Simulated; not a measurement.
CuO (Tenorite) under changes of volume

One of the cells (10.135 Å³/atom); the others are scaled copies at fixed shape and fractional positions:

```
CELL_PARAMETERS angstrom
2.34185 -1.71130 0.00000
2.34185 1.71130 0.00000
-0.85003 0.00000 5.05787
ATOMIC_POSITIONS crystal
Cu 0.50000 0.00000 0.50000
Cu 0.00000 0.50000 0.00000
O 0.41840 0.58160 0.75000
O 0.58160 0.41840 0.25000
```

```yaml
Program: an electronic-structure code
Functional: revPBE
Potentials_or_basis: built-in PAW
Cutoff: "420 eV (not typed: the program's choice for these potentials)"
k_mesh: 10 × 10 × 5
Occupations: fermi-dirac, width 0.05 eV
Spin: no spin polarisation
```

| volume (Å³/atom) | energy over the lowest point (meV/atom) | pressure (GPa) | largest force (eV/Å) |
| --- | --- | --- | --- |
| 9.527 | 78.87 | 23.5 | 0.005 |
| 9.730 | ? | ? | ? |
| 9.932 | 32.11 | 13.9 | 0.145 |
| 10.135 | 17.24 | 9.8 | 0.211 |
| 10.338 | 7.25 | 6.1 | 0.271 |
| 10.540 | 1.66 | 2.8 | 0.326 |
| 10.743 | 0.00 | -0.1 | 0.377 |

**Question.** What does the run at 9.730 Å³/atom give?

**Answer.** Energy over the lowest point 52.44 meV/atom; pressure 18.4 GPa; largest force 0.073 eV/Å.

Worked out: A Birch-Murnaghan fit of order 3 (a polynomial in V^(-2/3)) to the other rows has its minimum at 10.73 Å³/atom with B0 = V·E''(V) = 148 GPa and B' = 4.8 at fixed shape and positions, which overstates the stiffness. It gives 52.38 meV/atom at 9.730 Å³/atom, against the run's 52.44, and -dE/dV = 18.4 GPa, against 18.4.

Energies are extrapolated to zero smearing.

Caveats: the run has no spin polarisation; the PAW data sets come from PBE, with cores solved anew for the run's functional, which leaves a small shift of forces and pressure.

Run times: 7 timed runs behind this (revPBE single point; inputs of 4 atoms) took 3.9 to 5.6 s of wall time each (median 4.1 s), on 2 threads of Arm Neoverse V1. Launch command: `dft run input.yaml --threads 2 --pin off --max-ram 5120MiB --backend cpu --events-out ev --progress --plain --runs-dir out`. The hosts were shared with other jobs. The program was a development build.
